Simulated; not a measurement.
The system is FeI2.

```xyz
3
Lattice="4.0400 0.0000 0.0000 -2.0200 3.4987 0.0000 0.0000 0.0000 6.7500" Properties=species:S:1:pos:R:3 pbc="T T T"
I     2.0200    1.1662    5.0625
I     0.0000    2.3325    1.6875
Fe    0.0000    0.0000    0.0000
```

| Item | Value |
| --- | --- |
| Program | unnamed code |
| Task | relaxation of cell and atoms |
| Functional | PBEsol |
| Potentials or basis | built-in PAW |
| Cutoff | 420 eV (not typed: the program's choice for these potentials) |
| k mesh | 8 × 8 × 4 |
| Occupations | fermi-dirac, width 0.05 eV |
| Spin | collinear spin, ferromagnetic start |
| Starting moments | [0.0, 0.0, 3.0] μB |

At the start: volume 31.80 Å³/atom.

Task: Where does the relaxation end?

Result: It ends after 8 steps and the volume is 30.15 Å³/atom (-5.2 %); space group P-3m1 (No. 164, to 0.05 Å); moment 4.00 μB per cell.

Step by step:
```csv
step,energy change (eV),largest force (eV/Å),volume (Å³)
1,0.0000,0.7580,95.41
2,-0.0924,0.5506,92.75
3,-0.1454,0.0505,90.58
4,-0.1486,0.0140,89.70
5,-0.1491,0.0033,89.87
6,-0.1491,0.0037,90.22
7,-0.1491,0.0008,90.44
8,-0.1481,0.0008,90.44
```

Final structure:
```yaml
crystal:
  lattice:
    - [3.90550, 0.00000, 0.00000]
    - [-1.95275, 3.38226, 0.00000]
    - [0.00000, 0.00000, 6.84646]
  atoms:
    - { symbol: I, position: [0.66667, 0.33333, 0.76580] }
    - { symbol: I, position: [0.33333, 0.66667, 0.23420] }
    - { symbol: Fe, position: [0.00000, 0.00000, 0.00000] }
```

Caveat: the plane-wave basis is chosen anew once the cell has moved, so the energies of steps on either side of that aren't comparable; this functional lacks dispersion, which binds the layers, so the pressure and a relaxed spacing across them are unreliable; the PAW data sets come from PBE, with cores solved anew for the run's functional, which leaves a small shift of forces and pressure.

A run of the PBEsol cell relaxation behind this (3 atoms in its input) needed 56 s of wall time on 2 threads of Arm Neoverse V2, with a peak memory of 0.5 GiB. Command: `dft run input.yaml --threads 2 --pin off --max-ram 5632MiB --backend cpu --events-out ev --progress --plain --runs-dir out`. The host was shared with other jobs. The program was a development build.
